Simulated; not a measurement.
Write the native input for the program that does the following.

```yaml
Task: relaxation of cell and atoms
Functional: PBE
Dispersion: D4
Potentials_or_basis: built-in PAW
Cutoff: "420 eV (not typed: the program's choice for these potentials)"
k_mesh: 9 × 9 × 9
Occupations: fermi-dirac, width 0.05 eV
Spin: no spin polarisation
```

Crystal: BW.

```
W B
1.0
     1.58091   -4.24112    0.00000
     1.58091    4.24112    0.00000
     0.00000    0.00000    3.09513
W B
2 2
Cartesian
  1.5809 3.0145 0.7738
  1.5809 -3.0145 2.3213
  1.5809 0.5176 0.7738
  1.5809 -0.5176 2.3213
```

The cell comes from a database or a generator and needn't be the stable form of this composition.

One way to write it, as run:

input.yaml

```yaml
crystal:
  lattice:
    - [1.58090606, -4.24111568, 0.0]
    - [1.58090606, 4.24111568, 0.0]
    - [0.0, 0.0, 3.0951265]
  atoms:
    - { symbol: W, position: [0.14461477, 0.85538523, 0.25] }
    - { symbol: W, position: [0.85538523, 0.14461477, 0.75] }
    - { symbol: B, position: [0.43897816, 0.56102184, 0.25] }
    - { symbol: B, position: [0.56102184, 0.43897816, 0.75] }
hamiltonian:
  xc: pbe
  pseudopotentials: { kind: paw }
  dispersion: d4
kpoints:
  mp_grid: { grid: [9, 9, 9] }
scf:
  occupations: { method: fermi_dirac, width: 0.05 }
output:
  forces: true
  stress: true
  eigenvalues: true
relax:
  f_tol: 0.01
  max_steps: 40
  cell: { stress_tol: 0.05 }
```

Potentials or basis: built-in PAW.

Launch:

```console
$ dft run input.yaml --threads 2 --pin off --max-ram 5632MiB --backend cpu --events-out ev --progress --plain --runs-dir out
```

Results of the run:

```json
{
 "Relaxed volume": "10.25 Å³/atom",
 "Relaxed cell": "a = 4.508 Å, b = 4.508 Å, c = 3.081 Å, α = 90.00°, β = 90.00°, γ = 139.10°",
 "Space group after relaxing (to 0.05 Å)": "Cmcm (No. 63)",
 "Energy gained by relaxing": "1.7 meV/atom",
 "Ionic steps": "6",
 "Pressure after relaxing": "0.0 GPa",
 "Band gap on the k mesh": "none (metal or under the smearing width)"
}
```

Caveat: the plane-wave basis is chosen anew once the cell has moved, so the energies of steps on either side of that aren't comparable; pairwise dispersion overbinds metals, which lowers pressure and volume.

It took 18 s on 2 threads of Arm Neoverse V2 (shared host), peak memory 0.4 GiB.
